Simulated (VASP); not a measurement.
MgSe, 4 atoms in the cell. It takes space group C2/m (No. 12, monoclinic). The conventional cell has a = 6.502 Å, b = 3.895 Å, c = 3.895 Å, α = 90.00°, β = 122.09°, γ = 90.00°. Mg (site symmetry 2/m) is surrounded by 6 Se at 2.75 to 2.76 Å. Se (site symmetry 2/m) is surrounded by 6 Mg at 2.75 to 2.76 Å. The cell comes from a database or a generator and needn't be the stable form of this composition. The cell isn't the ideal one: shear of c along a, cell held, atoms relaxed: +8.0 %.

* Program: VASP 6.6.1
* Task: single point
* Functional: PBE
* Potentials or basis: VASP PAW PBE potentials, release 64 (Mg, Se)
* Cutoff: 520 eV
* k mesh: 8 × 8 × 6
* Occupations: gaussian, width 0.02 eV
* Spin: no spin polarisation
* Dipole correction: no
* Further INCAR settings: ALGO = Fast; EDIFF = 1e-06; NBANDS = 16

Potentials or basis: VASP PAW PBE potentials, release 64 (Mg, Se).

Command:

```console
$ cat potpaw_PBE.64/Mg/POTCAR potpaw_PBE.64/Se/POTCAR > POTCAR
$ mpirun -np 1 vasp_std > vasp.out
```

Hardware: 1 thread of AMD EPYC 7R13 Processor (Zen 3) (shared host).

Estimate the wall time of this run.

It took 100 s on 1 thread of AMD EPYC 7R13 Processor (Zen 3) (shared host), peak memory 0.27 GiB. Counts: scf iterations 12, k points 130.
